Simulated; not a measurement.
Runs of the program on CuO. It takes space group Cccm (No. 66, orthorhombic). Conventional cell: a = 3.982 Å, b = 4.307 Å, c = 5.156 Å, α = 90.00°, β = 90.00°, γ = 90.00°. Cu (site symmetry 2/m) is surrounded by 4 O at 1.95 Å. Around O (site symmetry 222) lie 4 Cu at 1.95 Å. Measurements of this composition are mostly on another form, of space group No. 15.

```tsv
task	level	potentials or basis	U	k mesh	cutoff (eV)	smearing	basis error allowed	mesh quality	gap on the mesh (eV)	pressure (GPa)
band structure	LDA	all-electron LAPW, scalar-relativistic	-	9 × 9 × 5	405	fermi-dirac 0.05 eV	0.002 eV/atom	not flagged	-	(b)
density of states	PBEsol+U	all-electron LAPW, scalar-relativistic	Cu d U = 2 eV	9 × 9 × 5	406	fermi-dirac 0.05 eV	0.002 eV/atom	not flagged	none	-5.1
density of states	PBEsol	all-electron PAW datasets made for the crystal	-	9 × 9 × 5	480	fermi-dirac 0.05 eV	-	not flagged	none	-6.0
density of states	PBEsol+U	all-electron LAPW, scalar-relativistic	Cu d U = 6 eV	9 × 9 × 5	406	fermi-dirac 0.05 eV	0.002 eV/atom	not flagged	none	-2.7
density of states	PBEsol+U	all-electron LAPW, scalar-relativistic	Cu d U = 8 eV	9 × 9 × 5	406	fermi-dirac 0.05 eV	0.002 eV/atom	not flagged	none	-1.2
phonons	PBEsol	all-electron LAPW, scalar-relativistic	-	9 × 9 × 5	433	fermi-dirac 0.05 eV	0.002 eV/atom	not flagged	none	-
single point	PBEsol	all-electron LAPW, scalar-relativistic	-	5 × 5 × 3	406	fermi-dirac 0.03 eV	0.002 eV/atom	coarse	none	-6.3
single point	PBEsol	all-electron LAPW, scalar-relativistic	-	9 × 9 × 5	439	fermi-dirac 0.05 eV	0.001 eV/atom	not flagged	none	-6.0
density of states	PBEsol+U	all-electron LAPW, scalar-relativistic	Cu d U = 4 eV	9 × 9 × 5	406	fermi-dirac 0.05 eV	0.002 eV/atom	not flagged	none	(a)
density of states	PBEsol	all-electron LAPW, scalar-relativistic	-	9 × 9 × 5	406	fermi-dirac 0.05 eV	0.002 eV/atom	not flagged	none	-6.0
```

Alike in all rows: no spin polarisation; cell as given.

Question: Fill in the values left out.

Answer: (a) -3.9; (b) -12.0.

Caveats: some runs use coarse meshes; the run has no spin polarisation; semilocal functionals often make such compounds metallic where correlation or magnetic order opens a gap, which also shifts bond lengths (some runs); U is the effective U less J, on atomic orbitals that reach past the spheres (some runs); U without spin polarisation on a metal has little footing (some runs); the program warned that the printed levels may be off, so bands, gaps and densities of states are rough (some runs); a metal's response needs a denser mesh (some runs); the k mesh is thin for a metal, which can move the energy by tens of meV per atom (some runs).

A k mesh can miss the band edges.

A gap of «none» marks a metal or a gap under the smearing width.

Not every run made on this cell is shown here.

Cost: 10 timed runs behind this needed 2.4 s to 1.7 min of wall time each (median 24 s), on 2 threads of various AMD EPYC, Arm Neoverse and Intel Xeon processors. Of these: PBEsol single point (2 runs, 4 atoms), 2.4 to 30 s each; LDA band structure (4 atoms), 30 s; PBEsol phonon run, 1.7 min. Launch command: `dft run input.yaml --threads 2 --pin off --max-ram 8192MiB --backend cpu --events-out ev --progress --plain --runs-dir out`. Each time covers all that its run computed. The hosts were shared, and the program was a development build.
